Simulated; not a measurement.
**SiO2 with iodine replacing O: gradients before and after relaxing the atoms**

Start: a supercell of SiO2 (space group P2_13) built from a COD entry, with all atoms left at the host's positions.

```yaml
crystal:
  lattice:
    - [0.00000, 7.16000, 7.16000]
    - [7.16000, 0.00000, 7.16000]
    - [7.16000, 7.16000, 0.00000]
  atoms:
    - { symbol: Si, position: [0.12750, 0.12750, 0.12750] }
    - { symbol: Si, position: [0.62750, 0.62750, 0.62750] }
    - { symbol: Si, position: [0.62750, 0.12750, 0.11750] }
    - { symbol: Si, position: [0.12750, 0.62750, 0.61750] }
    - { symbol: Si, position: [0.11750, 0.62750, 0.12750] }
    - { symbol: Si, position: [0.61750, 0.12750, 0.62750] }
    - { symbol: Si, position: [0.12750, 0.11750, 0.62750] }
    - { symbol: Si, position: [0.62750, 0.61750, 0.12750] }
    - { symbol: Si, position: [0.49600, 0.49600, 0.49600] }
    - { symbol: Si, position: [0.99600, 0.99600, 0.99600] }
    - { symbol: Si, position: [0.99600, 0.49600, 0.01200] }
    - { symbol: Si, position: [0.49600, 0.99600, 0.51200] }
    - { symbol: Si, position: [0.01200, 0.99600, 0.49600] }
    - { symbol: Si, position: [0.51200, 0.49600, 0.99600] }
    - { symbol: Si, position: [0.49600, 0.01200, 0.99600] }
    - { symbol: Si, position: [0.99600, 0.51200, 0.49600] }
    - { symbol: O, position: [0.06250, 0.06250, 0.06250] }
    - { symbol: O, position: [0.56250, 0.56250, 0.56250] }
    - { symbol: O, position: [0.56250, 0.06250, 0.31250] }
    - { symbol: O, position: [0.06250, 0.56250, 0.81250] }
    - { symbol: O, position: [0.31250, 0.56250, 0.06250] }
    - { symbol: O, position: [0.81250, 0.06250, 0.56250] }
    - { symbol: O, position: [0.06250, 0.31250, 0.56250] }
    - { symbol: O, position: [0.56250, 0.81250, 0.06250] }
    - { symbol: I, position: [0.03100, 0.03100, 0.62900] }
    - { symbol: O, position: [0.53100, 0.53100, 0.12900] }
    - { symbol: O, position: [0.03100, 0.53100, 0.30900] }
    - { symbol: O, position: [0.53100, 0.03100, 0.80900] }
    - { symbol: O, position: [0.80900, 0.12900, 0.03100] }
    - { symbol: O, position: [0.30900, 0.62900, 0.53100] }
    - { symbol: O, position: [0.12900, 0.30900, 0.03100] }
    - { symbol: O, position: [0.62900, 0.80900, 0.53100] }
    - { symbol: O, position: [0.62900, 0.03100, 0.03100] }
    - { symbol: O, position: [0.12900, 0.53100, 0.53100] }
    - { symbol: O, position: [0.30900, 0.03100, 0.53100] }
    - { symbol: O, position: [0.80900, 0.53100, 0.03100] }
    - { symbol: O, position: [0.03100, 0.80900, 0.12900] }
    - { symbol: O, position: [0.53100, 0.30900, 0.62900] }
    - { symbol: O, position: [0.03100, 0.12900, 0.30900] }
    - { symbol: O, position: [0.53100, 0.62900, 0.80900] }
    - { symbol: O, position: [0.03100, 0.62900, 0.03100] }
    - { symbol: O, position: [0.53100, 0.12900, 0.53100] }
    - { symbol: O, position: [0.53100, 0.30900, 0.03100] }
    - { symbol: O, position: [0.03100, 0.80900, 0.53100] }
    - { symbol: O, position: [0.12900, 0.03100, 0.80900] }
    - { symbol: O, position: [0.62900, 0.53100, 0.30900] }
    - { symbol: O, position: [0.30900, 0.03100, 0.12900] }
    - { symbol: O, position: [0.80900, 0.53100, 0.62900] }
```

Atoms are numbered from 1 in the order listed; like atoms form one site, named after its first atom.

Level of theory: DFT, PBE, plane waves and PAW, scalar-relativistic, 420 eV cutoff, Γ-centred 2×2×2 k-points, Fermi–Dirac smearing 0.01 eV, cell charge +1.

The largest force at the start is 62 eV/Å. Relaxing the ions at fixed cell moves them by 1.244 Å at most (atom 25, I) and 0.655 Å rms.

```
site  atom  moved (Å)                 first shell before                  first shell after  V_zz before (10²¹ V/m²)  η before
 Si1     1      0.534                 4 O at 1.60–1.61 Å                 4 O at 1.62–1.66 Å                    -1.81      0.28
 Si5     5      0.192                 4 O at 1.60–1.61 Å                 4 O at 1.62–1.63 Å                    -1.95      0.05
 Si7     7      0.527  3 O at 1.60–1.61 Å, 1 I at 1.60 Å  3 O at 1.59–1.61 Å, 1 I at 2.51 Å                    -6.05      0.39
Si13    13      0.583  3 O at 1.65–1.67 Å, 1 I at 1.67 Å  3 O at 1.59–1.62 Å, 1 I at 2.51 Å                    -7.57      0.63
Si16    16      0.526                 4 O at 1.65–1.67 Å                 4 O at 1.61–1.65 Å                     3.35      0.01
 O19    19      0.859    2 Si at 1.61–1.65 Å, angle 180°    2 Si at 1.62–1.63 Å, angle 138°                    10.94      0.03
   I    25      1.244    2 Si at 1.60–1.67 Å, angle 138°         2 Si at 2.51 Å, angle 102°                    -55.4      0.24
 O28    28      0.558    2 Si at 1.60–1.67 Å, angle 138°         2 Si at 1.62 Å, angle 164°                     9.25      0.66
 O29    29      0.734    2 Si at 1.60–1.67 Å, angle 138°    2 Si at 1.61–1.63 Å, angle 150°                     9.62      0.53
 O35    35      0.914    2 Si at 1.60–1.67 Å, angle 138°    2 Si at 1.59–1.63 Å, angle 172°                     8.82      0.49
 O36    36      0.714    2 Si at 1.60–1.67 Å, angle 138°    2 Si at 1.62–1.63 Å, angle 145°                     9.37      0.61
 O38    38      0.976    2 Si at 1.60–1.67 Å, angle 138°    2 Si at 1.62–1.63 Å, angle 143°                     9.31      0.61
 O39    39      1.096    2 Si at 1.60–1.67 Å, angle 138°    2 Si at 1.62–1.66 Å, angle 125°                     8.84      0.66
 O45    45      1.125    2 Si at 1.60–1.67 Å, angle 138°    2 Si at 1.61–1.65 Å, angle 143°                     8.65      0.59
 O46    46      0.685    2 Si at 1.60–1.67 Å, angle 138°    2 Si at 1.62–1.63 Å, angle 145°                     9.44      0.62
 O47    47      0.839    2 Si at 1.60–1.67 Å, angle 138°    2 Si at 1.62–1.63 Å, angle 149°                     9.44      0.62
```

Question: What are V_zz and η after the relaxation?

Answer: 

| site | atom | V_zz after | η after | change of V_zz |
| --- | --- | --- | --- | --- |
| Si1 | 1 | 1.60 | 0.31 | +3.41 |
| Si5 | 5 | -0.66 | 0.35 | +1.29 |
| Si7 | 7 | 6.20 | 0.06 | +12.25 |
| Si13 | 13 | 6.31 | 0.01 | +13.88 |
| Si16 | 16 | 1.44 | 0.19 | – |
| O19 | 19 | 9.35 | 0.27 | -1.59 |
| I | 25 | -59.7 | 0.51 | – |
| O28 | 28 | 10.48 | 0.09 | +1.23 |
| O29 | 29 | 9.97 | 0.19 | +0.35 |
| O35 | 35 | 10.43 | 0.09 | +1.61 |
| O36 | 36 | 9.64 | 0.21 | +0.27 |
| O38 | 38 | 9.60 | 0.23 | +0.29 |
| O39 | 39 | 9.01 | 0.43 | +0.17 |
| O45 | 45 | 9.39 | 0.36 | +0.74 |
| O46 | 46 | 9.58 | 0.19 | +0.14 |
| O47 | 47 | 9.95 | 0.15 | +0.51 |

The largest change of V_zz along a kept axis is on Si13, from -7.57 to 6.31. The whole tensor moves most on I, by 83.65 along its most changed direction. In per cent, |V_zz| changes by -66 on Si, -15 to +18 on O (all sites that start above 0.5, bar those whose gradient vanishes or changes sign or whose main axis turns by over 40°). Where |V_zz| stays above 0.1 and the axes keep their order, η moves most on Si13, from 0.63 to 0.01. On O29, O46, O47, O36, O38, O39, O45 V_xx and V_yy change places (or their axes turn by over 50°), so the two values of η hide a larger change. V_zz changes sign on Si13 (axis turned by 15°), Si7 (axis turned by 23°), Si1 (axis turned by 20°), Si14 (axis turned by 38°), Si8 (axis turned by 13°), Si6 (same axis) (not all in the table). On I, Si16, Si11, Si9, Si15, Si12, Si10, Si4 and 2 more sites (not all in the table) the largest principal value lies along another axis in the second run, so the two V_zz can't be compared directly. The table leaves out 32 of the 48 sites, with |V_zz| up to 10.95; their tensors move by 8.99 at most along any direction. The statements above cover all sites. The host's own positions weren't relaxed first, so part of the change far from the defect can be the host's relaxation.

The defect repeats with the cell of 48 atoms, so it feels its images: sites between two images don't show the values beside a lone defect, and zeros or small values of η there can come from the images' arrangement. O and Si carry a gradient in the pure host already, so the values there aren't the defect's effect alone. A uniform background compensates the cell's charge. Without spin–orbit coupling the gradients at and beside I can be off by some per cent, at some sites by more.
Before: Forces reach 3.4 eV/Å even beyond 5.5 Å from the defect, so the host's positions may themselves be off equilibrium. The cell keeps the host's lattice, where the PBE pressure is 17 GPa (in a charged cell this depends on the convention for the mean potential). The neighbours have not yet relaxed around the defect (largest force 62 eV/Å), so the values at and beside it are those of a strained start, not of the defect in a real crystal.

Run times: of two timed runs behind this (inputs of 48 atoms), the shorter took 2.1 min of wall time and the longer 27 min, on one thread of Intel Xeon Platinum 8259CL (Skylake/Cascade Lake). Launch command: `dft run input.yaml --threads 1 --pin off --max-ram 3072MiB --backend cpu --events-out ev --progress --plain --runs-dir out`. The machines were shared with other jobs. The program was a development build.
